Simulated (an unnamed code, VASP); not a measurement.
**CaF2 (pbe) in VASP and in the unnamed code**

```
Ca F
1.0
     0.00000    2.73160    2.73160
     2.73160    0.00000    2.73160
     2.73160    2.73160    0.00000
Ca F
1 2
Direct
  0.00000 0.00000 0.00000
  0.25000 0.25000 0.25000
  0.75000 0.75000 0.75000
```

Alike in both runs: task relaxation of cell and atoms; functional PBE; k mesh 8 × 8 × 8; occupations gaussian, width 0.02 eV; no spin polarisation.

|  | VASP | unnamed code |
| --- | --- | --- |
| version | VASP 6.6.1 | unnamed code |
| potentials or method | VASP PAW PBE potentials, release 64 (Ca_sv, F) | scalar-relativistic, plane waves, PAW |
| plane-wave cutoff (eV) | 600 | 420 |
| valence electrons in the cell | 24 | 24 |

|  | VASP | unnamed code | unnamed code less VASP |
| --- | --- | --- | --- |
| gap on the k mesh at the Fermi level, each at its own relaxed structure (eV) | 7.11 | 7.14 | +0.029 |
| relaxed volume (Å³/atom) | 13.97 | 13.95 | -0.023 |
| relaxed cell length with the largest relative difference (Å) | 3.899 | 3.897 | -0.0021 |
| energy change over the relaxation (meV/atom) | -3 | -2 | +0.3 |

A k mesh can miss the band edges. Zero-point motion and thermal expansion aren't in these numbers. Expect the measured gap to be larger: semilocal functionals such as PBE lack the derivative discontinuity.

Cost of the runs:

|  | VASP | unnamed code |
| --- | --- | --- |
| wall time | not given | 5.4 s |
| run on | 1 core | 2 threads |
| processor | AMD EPYC 7R13 (Zen 3) | Intel Xeon Platinum 8375C (Ice Lake) |
| launch command | `mpirun -np 1 vasp_std > vasp.out` | `dft run input.yaml --threads 2 --pin off --max-ram 5120MiB --backend cpu --events-out ev --progress --plain --runs-dir out` |

Each time is that of a single run on a shared host, so it is rough. The unnamed code's time covers its whole relaxation, of 8 steps. The unnamed code was a development build. These times show the scale of the cost.
